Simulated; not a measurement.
Crystal: GdB2.

```xyz
3
Lattice="3.3020 0.0000 0.0000 -1.6510 2.8596 0.0000 0.0000 0.0000 3.9460" Properties=species:S:1:pos:R:3 pbc="T T T"
Gd    0.0000    0.0000    0.0000
B     0.0000    1.9064    1.9730
B     1.6510    0.9532    1.9730
```

The cell comes from a database or a generator and needn't be the stable form of this composition.

```yaml
Program: an electronic-structure code
Task: single point
Functional: PBE
Potentials_or_basis: built-in PAW
Cutoff: "420 eV (not typed: the program's choice for these potentials)"
k_mesh: 9 × 9 × 7
Occupations: fermi-dirac, width 0.05 eV
Spin: collinear spin, ferromagnetic start
Starting_moments: "[7.0, 0.0, 0.0] μB"
```

On this cell: pressure -0.4 GPa; largest force under 0.003 eV/Å; net moment 7.21 μB per cell; site moments Gd +6.97; B -0.01 μB; band gap on the k mesh none (metal or under the smearing width).

The same run follows on a disturbed copy (atoms moved at random, drawn with an rms of 0.05 Å):

```
CELL_PARAMETERS angstrom
3.30203 0.00000 0.00000
-1.65102 2.85964 0.00000
0.00000 0.00000 3.94602
ATOMIC_POSITIONS crystal
Gd 0.98968 0.98011 0.99605
B 0.32425 0.67807 0.50294
B 0.67580 0.33569 0.50236
```

Problem. What does the disturbed cell give?

Solution. The energy (extrapolated to zero smearing) moves by +14.6 meV/atom; pressure 0.0 GPa; largest force 0.662 eV/Å; net moment 7.20 μB per cell; site moments Gd +6.95; B -0.01 μB; band gap on the k mesh none (metal or under the smearing width).

Forces on the atoms (eV/Å):
```
Gd  -0.091  0.531  0.197
B    0.526 -0.387 -0.114
B   -0.434 -0.144 -0.083
```

Stress tensor (GPa, compression positive):
```
 0.75 -2.24 -0.06
-2.24 -1.20  0.30
-0.06  0.30  0.54
```

Caveats: spin-orbit coupling is left out, which moves the levels of the heavy elements; a cell with one magnetic atom can't hold antiferromagnetic order, which such compounds often take; without U or exact exchange the f levels are misplaced, which can shift volumes.

Run times: of two timed runs behind this (PBE single point; inputs of 3 atoms), the shorter took 4.1 s of wall time and the longer 33 s, on 2 threads of Arm Neoverse V1. Launch command: `dft run input.yaml --threads 2 --pin off --max-ram 5120MiB --backend cpu --events-out ev --progress --plain --runs-dir out`. The hosts were shared with other jobs. The program was a development build.
